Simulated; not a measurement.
MnSe

Method: PBE with spin–orbit coupling; two-component spinors; PAW, 420 eV, 12×12×12 k-mesh, Gaussian smearing of 0.05 eV; PAW files: the program's generated set soft_2.

```xyz
2
Lattice="0.0000 2.6908 2.6908 2.6908 0.0000 2.6908 2.6908 2.6908 0.0000" Properties=species:S:1:pos:R:3 pbc="T T T"
Mn    0.0000    0.0000    0.0000
Se    2.6908    2.6908    2.6908
```

The chain of runs began from a cell as deposited in COD, expanded in volume. Of that entry: the entry's cell lengths or inner coordinates differ somewhat from later room-temperature determinations.

Magnetic state: ferromagnetic, site spin moments Mn 3.94; Se 0.14 μB, along [001] (Cartesian), which lowers the symmetry.

At this volume the pressure is 0.06 GPa.

The cell has space group Fm-3m (read at 0.01 Å). In it the stress is 0.06, 0.06, 0.06, 0.00, 0.00, 0.00 GPa and the largest force component 0.000 eV/Å. Each change below starts from this cell, without further relaxation. Stress is in GPa, positive in compression, in the order xx, yy, zz, yz, xz, xy; energies are counted from the cell above and are free energies with the smearing's entropy, which match forces and stress in a metal.

One atom was moved along a Cartesian axis, and these forces appeared. Which atom, and about how far?
| atom | Fx (eV/Å) | Fy | Fz |
| --- | --- | --- | --- |
| Mn1 | 0.380 | 0.000 | 0.000 |
| Se2 | -0.380 | 0.000 | 0.000 |

Atom 2 (Se) is moved by 0.12 Å along x; the energy changes by 22.0 meV per cell. Moving the other atom the opposite way is the same thing.

A single strain component, atoms carried along, gave the stress 0.06, 0.07, 0.07, -0.61, 0.00, 0.00. Which component, and about how large?

An engineering strain of 2 % in yz; the energy changes by 1.5 meV per cell.

Site moments are of spin, integrated over Gaussian weights of 0.5 Å, which gives about a tenth less on f atoms than spheres do. No antiparallel order was tried. The relaxed cell is 6 % smaller in volume than the cell of this structure in the Crystallography Open Database (20.66 Å³/atom, 1994).

Timing: 3 timed runs behind this (inputs of 2 atoms) took 65 to 76 s of wall time each, on 4 threads of Arm Neoverse V2. Launch command: `dft run input.yaml --threads 4 --pin off --max-ram 7168MiB --backend cpu --events-out ev --progress --plain --runs-dir out`. The hosts were shared with other jobs. The program was a development build.
